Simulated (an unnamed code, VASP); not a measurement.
# TiO2 (Rutile) in two plane-wave programs

Wanted: the spread between two codes on one cell, functional and k mesh. The cell is taken from a series of runs on this material, whose earlier steps may have relaxed, scaled, displaced or heated it; both programs get it as it stands.

Program: the unnamed code. Level of theory: plane waves, with VASP 6.6.1 beside it; PBEsol. Results are calculated unless marked as measured.

## 1. Starting point

It takes space group P4_2/mnm (No. 136, tetragonal). The conventional cell has a = 4.592 Å, b = 4.592 Å, c = 2.957 Å, α = 90.00°, β = 90.00°, γ = 90.00°. Ti has 6 O at 1.95 to 1.98 Å nearest. O has 3 Ti at 1.95 to 1.98 Å nearest. Farther neighbours and most contacts between anions are not listed.

## 2. The unnamed code: single point, PBEsol

The unnamed code runs on its default PAW (the set named soft_2) files.

A single point takes one fixed geometry, so differences don't come from the geometry; what else differs is listed under the comparison.

File input.yaml:

```yaml
crystal:
  lattice:
    - [4.5922, 0.0, 0.0]
    - [0.0, 4.5922, 0.0]
    - [0.0, 0.0, 2.9574]
  atoms:
    - { symbol: Ti, position: [0.5, 0.5, 0.5] }
    - { symbol: Ti, position: [0.0, 0.0, 0.0] }
    - { symbol: O, position: [0.80496, 0.19504, 0.5] }
    - { symbol: O, position: [0.69504, 0.69504, 0.0] }
    - { symbol: O, position: [0.19504, 0.80496, 0.5] }
    - { symbol: O, position: [0.30496, 0.30496, 0.0] }
kpoints:
  mp_grid: { grid: [5, 5, 8] }
scf:
  occupations: { method: fixed }
hamiltonian:
  xc: pbesol
  pseudopotentials: { kind: paw }
output:
  optics:
    e_range: [0, 20]
    de: 0.05
    sigma: 0.1
    nscf_kmesh: { grid: [6, 6, 8] }
    bands: { spectra_wanted_up_to: 20 }
```

Command:

```
$ dft run input.yaml --threads 4 --pin off --max-ram 8192MiB --backend cpu --events-out ev --progress --plain --runs-dir out
```

Numbers of over 12 decimals in the logs are rounded to 6 here.

What it wrote:

```text
Engine: dft, aarch64-unknown-linux-gnu
Pseudopotentials: kind: paw
Pseudopotential: Ti, paw, valence charge 12, recommended cutoff 420 eV (normal), Ti.paw
Pseudopotential: O, paw, valence charge 6, recommended cutoff 420 eV (normal), O.paw
Functional definition: PBEsol
  exchange = pbesol_x
  correlation = pbesol_c
Crystal: 6 atoms, lattice volume = 62.367 Å³
Basis set: ecut = 420 eV, 1217 PW (Γ)
Bands: 30, of which v1, the nominal top of the filled ones, is band 24 counted from 1 (23 counted from 0)
Symmetry: 16 space group operations
Space group: P42/mnm (ITA 136), of the structure as read, at distance tolerance 4.0e-5 Å
k-points: 30 of 200
Non-local potential: Ti, projectors of the file, l = 0: 3, l = 1: 2, l = 2: 3, l = 3: 1
Non-local potential: O, projectors of the file, l = 0: 2, l = 1: 2, l = 2: 1
PAW form: soft (Blöchl's): semilocal exchange-correlation on the pseudo side does not see the compensation charge
PAW frozen core: Ti, regenerated for the run's functional, and the local potential with it (the file was generated under x = pbe(κ = 0.804, μ = 0.219515), c = pbe(β = 0.066725))
PAW frozen core: O, regenerated for the run's functional, and the local potential with it (the file was generated under x = pbe(κ = 0.804, μ = 0.219515), c = pbe(β = 0.066725))
PAW one-centre angular grid: Ti, 590 points (default); XC on 64 Gauss nodes
PAW one-centre angular grid: O, 110 points (default); XC on 64 Gauss nodes
Initial density: superposition of atomic densities (neutral atoms: chi_scale 0, normalization atom), corrected by the library's trained network
Initial wavefunctions: pseudopotential atomic-orbital guess
Functional: x = pbesol(κ = 0.804, μ = 0.123457), c = pbesol(β = 0.046)
SCF iter   1: F=—  HF=-7199.645544 eV  |F-HF|=—  |Δ(HF+E_count)|=         —  Δρ=1.94e-2  dr2=1.98e-1  ethr=1.77e-3  ⟨swp⟩=3.9  Hψ=3373  notcnv=0  defer=61
preconditioner: auto → Resta (q_TF=auto, 2.612 Å⁻¹)  ε∞=9.1  [insulator: Δε(μ)=1.677 eV  Ē_g=9.321 eV  n_scr=18 (ndim 8)  ℏωp=26.6 eV  f_vac=0.017  ε∞_Penn≈9.1]
SCF iter   2: F=—  HF=-7199.611863 eV  |F-HF|=—  |Δ(HF+E_count)|=   3.37e-2  Δρ=9.01e-3  dr2=4.58e-2  ethr=4.13e-4  ⟨swp⟩=2.0  Hψ=1534  notcnv=0  defer=115
SCF iter   3: F=—  HF=-7199.603816 eV  |F-HF|=—  |Δ(HF+E_count)|=   8.05e-3  Δρ=2.61e-3  dr2=3.44e-3  ethr=9.55e-5  ⟨swp⟩=2.0  Hψ=1278  notcnv=0  defer=115
SCF iter   4: F=—  HF=-7199.603197 eV  |F-HF|=—  |Δ(HF+E_count)|=   6.19e-4  Δρ=6.55e-4  dr2=1.93e-4  ethr=7.16e-6  ⟨swp⟩=2.0  Hψ=1569  notcnv=0  defer=119
SCF iter   5: F=—  HF=-7199.603244 eV  |F-HF|=—  |Δ(HF+E_count)|=   4.67e-5  Δρ=1.08e-4  dr2=8.24e-6  ethr=4.02e-7  ⟨swp⟩=2.8  Hψ=1353  notcnv=0  defer=98
SCF iter   6: F=—  HF=-7199.603244 eV  |F-HF|=—  |Δ(HF+E_count)|=   4.05e-7  Δρ=4.42e-5  dr2=1.01e-6  ethr=1.72e-8  ⟨swp⟩=2.0  Hψ=1556  notcnv=0  defer=42
SCF iter   7: F=—  HF=-7199.603244 eV  |F-HF|=—  |Δ(HF+E_count)|=   1.17e-7  Δρ=6.55e-6  dr2=3.36e-8  ethr=2.11e-9  ⟨swp⟩=2.6  Hψ=1578  notcnv=0  defer=42
SCF iter   8: F=—  HF=-7199.603244 eV  |F-HF|=—  |Δ(HF+E_count)|=   2.13e-8  Δρ=1.66e-6  dr2=2.74e-9  ethr=7.00e-11  ⟨swp⟩=2.4  Hψ=1413  notcnv=0  defer=42
SCF iter   9: F=—  HF=-7199.603244 eV  |F-HF|=—  |Δ(HF+E_count)|=  6.85e-10  Δρ=4.48e-7  dr2=1.41e-10  ethr=5.71e-12  ⟨swp⟩=2.1  Hψ=1232  notcnv=0  defer=42
SCF iter  10: F=-7199.603244 eV  HF=-7199.603244 eV  |F-HF|=1.82e-12  |Δ(HF+E_count)|=  2.46e-11  Δρ=7.30e-8  dr2=3.25e-12  ethr=1.00e-12  ⟨swp⟩=7.0  Hψ=2859  notcnv=0
SCF 1 converged in 10 iterations: F = -7199.603244 eV  dr2 = 3.25e-12
  greatest PAW one-centre occupation: 0.999 electrons in one spin orbital (limit 2), on the Ti atom at site 1 (counted from 0), in its partial waves of l = 0
NSCF: frozen V_eff on 50 k-points
output.optics: what the bands over the 58 summed would add to eps1, eps2 and the energy-loss function is held between a lower and an upper bound (8 Lanczos steps). eps1, eps2 and their loss function (loss_summed_bands) are given on every row as the summed bands alone make them. Along an axis, on a row where the two bounds hold the loss function to about 1 % of the greater of itself and 0.5 % of |1/eps|, its cell (loss_completed) is given, with the completed eps1 and eps2 that it is formed of (a cell that is left empty reads nan in the table and null in the record). The two bounds hold it so along every axis on all 401 rows up to 20.000 eV. [rest of the remark cut]
SCF converged after 10 iterations
Free energy (F): -7199.603244 eV
Harris-Foulkes:  -7199.603244 eV  (|F-HF|=1.82e-12)
Internal energy: -7199.603244 eV  (E = F + TS)
E sigma→0 (E₀):  -7199.603244 eV
Fermi energy:    9.030396 eV
--- Per-component energies (eV) ---
  E_band       = -393.278712
  E_kinetic    = 1243.228200
  E_local      = -3079.381999  (includes V_loc(G=0)·N_el)
  E_nonlocal   = 200.087761
  E_hartree    = 1168.473237
  E_xc         = -486.825743
  E_vxc        = -619.693884  (∫ρ·V_xc dr)
  E_paw        = -2648.519826  (= ΣΔE_a)
  E_vpaw       = -474.475306  (= ΣTr[D̂ρ^β])
  E_aug_tail   = 0.010030  (compensation charges beyond the density's cutoff)
  E_ewald      = -3597.094824
  E_core_change = 0.419920  (= ΣΔE_core)
  E_smearing   = -0.000000  (= −TS)
  E_closure    = 0.000000  (closes the sum)
  Σ components = -7199.603244   (vs F -7199.603244, Δ=0.00e0)
--- Band table (eV; the first three rows and the last of 30) ---
  k-point 0: bands = [... 20 lower, 8.3314, 8.5872, 8.5872, 9.0304, 10.8936, 11.1892, 11.4397, 11.5282, ... 2 higher]
  k-point 1: bands = [... 20 lower, 7.6956, 8.2722, 8.2722, 8.9506, 11.2687, 11.3368, 11.3371, 11.7322, ... 2 higher]
  k-point 2: bands = [... 20 lower, 7.2368, 7.5383, 7.5383, 8.5546, 11.2546, 11.5807, 11.8686, 12.1758, ... 2 higher]
  k-point 29: bands = [... 20 lower, 7.6193, 7.7077, 8.1987, 8.3147, 11.2878, 11.6551, 12.2138, 12.2454, ... 2 higher]
```

Wall time 35 s (4 threads of Arm Neoverse N1, shared host); peak memory 1.2 GiB.

In the SCF lines HF is the Harris–Foulkes energy and dr2 the Hartree energy of the density residual, in eV; the loop may stop once dr2 is under the threshold and the program's other checks hold. Hψ counts applications of the Hamiltonian.

## 3. VASP: single point, PBEsol

The same cell, functional and mesh now go to VASP, with its own data sets.

Lines of VASP's logs that name or quote its potential files are left out.

File INCAR:

```
SYSTEM = TiO2
PREC = Accurate
ENCUT = 520
EDIFF = 1E-06
NELM = 120
ISMEAR = 0
SIGMA = 0.01
LREAL = .FALSE.
ALGO = Normal
GGA = PS
NBANDS = 30
LASPH = .TRUE.
LORBIT = 11
LWAVE = .FALSE.
LCHARG = .FALSE.
ISIF = 2
GGA_COMPAT = .FALSE.
EFERMI = MIDGAP
KPAR = 2
```

File POSCAR:

```
TiO2
1.0
    4.5922000000      0.0000000000      0.0000000000
    0.0000000000      4.5922000000      0.0000000000
    0.0000000000      0.0000000000      2.9574000000
Ti O
2 4
Direct
    0.5000000000      0.5000000000      0.5000000000
    0.0000000000      0.0000000000      0.0000000000
    0.8049600000      0.1950400000      0.5000000000
    0.6950400000      0.6950400000      0.0000000000
    0.1950400000      0.8049600000      0.5000000000
    0.3049600000      0.3049600000      0.0000000000
```

File KPOINTS:

```
Automatic mesh
0
Gamma
5 5 8
0 0 0
```

The projector-augmented-wave data sets are Ti_sv and O (PBE family, release 64).

Command:

```
$ mpirun -np 2 vasp_std
```

What it wrote:

```text
[banner, memory and clock lines left out]
running    2 mpi-ranks, on    1 nodes
 distrk:  each k-point on    1 cores,    2 groups
 distr:  one band on    1 cores,    1 groups

 POSCAR found type information on POSCAR TiO
 POSCAR found :  2 types and       6 ions
|                                                                             |
|               ----> ADVICE to this user running VASP <----                  |
|                                                                             |
|     You enforced a specific xc type in the INCAR file but a different       |
|     [... a line on the potential file left out ...]
|     I HOPE YOU KNOW WHAT YOU ARE DOING!                                     |
|                                                                             |

 LDA part: xc-table for (Slater+PW92), standard interpolation
 POSCAR, INCAR and KPOINTS ok, starting setup
 FFT: planning ... GRIDC
 FFT: planning ... GRID_SOFT
 FFT: planning ... GRID
 WAVECAR not read
 entering main loop
       N       E                     dE             d eps       ncg     rms          rms(c)
DAV:   1     0.665441538247E+03    0.66544E+03   -0.24530E+04  1800   0.189E+03
DAV:   2     0.391819754556E+02   -0.62626E+03   -0.59353E+03  1910   0.554E+02
DAV:   3    -0.676993326308E+02   -0.10688E+03   -0.10460E+03  2748   0.206E+02
DAV:   4    -0.724658115589E+02   -0.47665E+01   -0.47604E+01  2460   0.441E+01
DAV:   5    -0.726635904400E+02   -0.19778E+00   -0.19774E+00  2456   0.741E+00    0.313E+01
DAV:   6    -0.566521012946E+02    0.16011E+02   -0.95977E+01  2246   0.960E+01    0.116E+01
DAV:   7    -0.563312813264E+02    0.32082E+00   -0.14078E+01  2174   0.312E+01    0.829E+00
DAV:   8    -0.563341795680E+02   -0.28982E-02   -0.41130E+00  2148   0.202E+01    0.470E+00
DAV:   9    -0.560906273806E+02    0.24355E+00   -0.14797E+00  2146   0.117E+01    0.109E+00
DAV:  10    -0.561007846604E+02   -0.10157E-01   -0.11324E-01  2234   0.260E+00    0.515E-01
DAV:  11    -0.560967898310E+02    0.39948E-02   -0.16742E-02  2194   0.933E-01    0.841E-02
DAV:  12    -0.560970186817E+02   -0.22885E-03   -0.13835E-03  2074   0.393E-01    0.164E-01
DAV:  13    -0.560967580421E+02    0.26064E-03   -0.88753E-04  2202   0.284E-01    0.289E-02
DAV:  14    -0.560967587153E+02   -0.67322E-06   -0.41787E-05  2274   0.524E-02    0.101E-02
DAV:  15    -0.560967594166E+02   -0.70124E-06   -0.47174E-06  1992   0.133E-02
   1 F= -.56096759E+02 E0= -.56096759E+02  d E =0.000000E+00
```

From OUTCAR (step 3):

```text
ion  position               nearest neighbor table
   1  0.500  0.500  0.500-   4 1.95   6 1.95   4 1.95   6 1.95   5 1.98   3 1.98
   2  0.000  0.000  0.000-   3 1.95   5 1.95   3 1.95   5 1.95   4 1.98   6 1.98
   3  0.805  0.195  0.500-   2 1.95   2 1.95   1 1.98
   4  0.695  0.695  0.000-   1 1.95   1 1.95   2 1.98
   5  0.195  0.805  0.500-   2 1.95   2 1.95   1 1.98
   6  0.305  0.305  0.000-   1 1.95   1 1.95   2 1.98

  LATTYP: Found a simple tetragonal cell.
 ALAT       =     4.5922000000
 C/A-ratio  =     0.6440050520

 Subroutine GETGRP returns: Found 16 space group operations
 (whereof  8 operations were pure point group operations)

The static configuration has the point symmetry D_2h.
 The point group associated with its full space group is D_4h.

 Found     30 irreducible k-points:

   k-points           NKPTS =     30   k-points in BZ     NKDIM =     30   number of bands    NBANDS=     30

   dimension x,y,z NGX =    36 NGY =   36 NGZ =   24
   dimension x,y,z NGXF=    72 NGYF=   72 NGZF=   48

   ENCUT  =  520.0 eV  38.22 Ry    6.18 a.u.   8.54  8.54  5.50*2*pi/ulx,y,z

   NELECT =      48.0000    total number of electrons

 k-points in reciprocal lattice and weights: Automatic mesh
   0.00000000  0.00000000  0.00000000       0.005
   0.20000000  0.00000000  0.00000000       0.020
   0.40000000  0.00000000  0.00000000       0.020
   0.20000000  0.20000000  0.00000000       0.020
   0.40000000  0.20000000  0.00000000       0.040
   0.40000000  0.40000000  0.00000000       0.020
   0.00000000  0.00000000  0.12500000       0.010
   0.20000000  0.00000000  0.12500000       0.040
   0.40000000  0.00000000  0.12500000       0.040
[...]
0.40000000  0.20000000  0.50000000       0.040
   0.40000000  0.40000000  0.50000000       0.020

 average (electrostatic) potential at core
       1 -75.9980       2 -75.9980       3 -69.2846       4 -69.2846       5 -69.2846
       6 -69.2846

 E-fermi :   5.6606

 k-point     1 :       0.0000    0.0000    0.0000
  band No.  band energies     occupation
    ...
     20       2.7416      2.00000
     21       4.0381      2.00000
     22       4.2951      2.00000
     23       4.2951      2.00000
     24       4.7429      2.00000
     25       6.5782      0.00000
     26       6.8763      0.00000
     27       7.1268      0.00000
     28       7.2148      0.00000
     29       7.2148      0.00000
    ...

 k-point     2 :       0.2000    0.0000    0.0000
  band No.  band energies     occupation
    ...
     20       2.7648      2.00000
     21       3.6043      2.00000
     22       3.7877      2.00000
     23       4.0006      2.00000
     24       4.5929      2.00000
     25       6.7900      0.00000
     26       7.1293      0.00000
     27       7.3700      0.00000
     28       7.4072      0.00000
     29       7.4279      0.00000
    ...

 k-point     3 :       0.4000    0.0000    0.0000
  band No.  band energies     occupation
    ...
     20       2.2420      2.00000
     21       2.9207      2.00000
     22       3.3011      2.00000
     23       3.8562      2.00000
     24       4.1862      2.00000
     25       7.1403      0.00000
     26       7.3066      0.00000
     27       7.6661      0.00000
     28       7.7226      0.00000
     29       7.9857      0.00000
    ...

  Total       -0.1602921     -0.1602921     -0.8280330      0.0000000      0.0000000      0.0000000
  in kB       -4.1178543     -4.1178543    -21.2719144      0.0000000      0.0000000      0.0000000
  external PRESSURE =      -9.8358743 kB  Pullay stress =       0.0000000 kB

  energy-cutoff  :      520.00
  volume of cell :       62.37
      direct lattice vectors                 reciprocal lattice vectors
     4.592200000  0.000000000  0.000000000     0.217760550  0.000000000  0.000000000
     0.000000000  4.592200000  0.000000000     0.000000000  0.217760550  0.000000000
     0.000000000  0.000000000  2.957400000     0.000000000  0.000000000  0.338134848

 POSITION                                       TOTAL-FORCE (eV/Angst)
 -----------------------------------------------------------------------------------
      2.29610      2.29610      1.47870         0.000000      0.000000     -0.000000
      0.00000      0.00000      0.00000         0.000000      0.000000     -0.000000
      3.69654      0.89566      1.47870        -0.039455      0.039455     -0.000000
      3.19176      3.19176      0.00000         0.039455      0.039455     -0.000000
      0.89566      3.69654      1.47870         0.039455     -0.039455     -0.000000
      1.40044      1.40044      0.00000        -0.039455     -0.039455      0.000000
 -----------------------------------------------------------------------------------
    total drift:                                0.000000      0.000000     -0.000000

  FREE ENERGIE OF THE ION-ELECTRON SYSTEM (eV)
  ---------------------------------------------------
  free  energy   TOTEN  =       -56.0967594166 eV

  energy  without entropy=      -56.0967594166  energy(sigma->0) =      -56.09675942

 total charge
# of ion       s       p       d       tot
------------------------------------------
    1        2.225   6.307   1.730  10.262
    2        2.225   6.307   1.730  10.262
    3        1.568   3.483   0.000   5.050
    4        1.568   3.483   0.000   5.050
    5        1.568   3.483   0.000   5.050
    6        1.568   3.483   0.000   5.050
--------------------------------------------------
tot         10.721  26.545   3.460  40.726

[... 3 further parts left out ...]
```

This run has no spin polarisation, so a moment on Ti, if there is one, isn't seen.

## 4. Side by side

Known differences besides the potentials themselves: fixed occupations in the unnamed code, narrow Gaussian smearing in VASP; the cutoff is 420 eV in the unnamed code and 520 eV in VASP; the unnamed code makes its cores anew for this functional, VASP keeps those of its PBE data sets. Total energies have different zeros and are not compared.

Compared:

| quantity | unnamed code | VASP | difference |
| --- | --- | --- | --- |
| gap on the k mesh (eV) | 1.863 | 1.835 | +0.028 |

A gap on the mesh is an upper bound, since the band edges may lie between its points.

## 5. Outcome

```json
{
  "difference in gap on the k mesh (single point, PBEsol)": "0.028 eV"
}
```

The difference in gap on the k mesh is 0.028 eV (single point, PBEsol), within the 0.08 eV picked in this series as the mark of a large difference. How closely two codes agree says nothing of how well the functional describes the real material.

[Lines on the potential files, build, host, timing and source positions are cut from VASP's logs without a mark.]

[Logs are printed without paths, hosts, clocks, repeated set-up lines and the standing remarks that a program may print on its own settings, such as how far it seeks lower states.]

[Hosts, paths, dates, database ids (printed as entryN), source tags and the programs' standing remarks are cut or masked in the printed files.]

[VASP runs that did not converge can be left out without a line of their own.]
